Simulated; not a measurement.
Crystal: TlBiSe2.

```
Bi Tl Se
1.0
     2.14116    1.23620    7.58498
    -2.14116    1.23620    7.58498
     0.00000   -2.47240    7.58498
Bi Tl Se
1 1 2
Direct
  0.00000 0.00000 0.00000
  0.50000 0.50000 0.50000
  0.26120 0.26120 0.26120
  0.73880 0.73880 0.73880
```

The cell comes from a database or a generator and needn't be the stable form of this composition.

Base run:

- Program: an electronic-structure code
- Functional: PBEsol
- Potentials or basis: all-electron LAPW, scalar-relativistic
- Cutoff: 186 eV (chosen from the basis error)
- Basis error allowed: 0.002 eV/atom
- k mesh: 7 × 7 × 7
- Occupations: fermi-dirac, width 0.05 eV
- Spin: no spin polarisation

Its results: band gap on the k mesh 0.12 eV, direct; pressure -1.6 GPa; largest force 0.045 eV/Å.

Problem. The run is repeated on the same cell with these changes: functional from PBEsol to LDA. What comes out?

Solution. Band gap on the k mesh 0.10 eV, direct; pressure -3.1 GPa; largest force 0.031 eV/Å.

LDA binds more tightly than PBEsol, so the same cell stands under less pressure.

Caveats: spin-orbit coupling is left out, which as a rule narrows the gap of such compounds by several tenths of an eV.

Wall times with 4 atoms in the input: LDA band structure, 38 s; PBEsol band structure, 40 s. They ran on 2 threads of Arm Neoverse V1. Launch command: `dft run input.yaml --threads 2 --pin off --max-ram 6144MiB --backend cpu --events-out ev --progress --plain --runs-dir out`. This isn't a like-for-like benchmark. The hosts were shared, and the program was a development build.
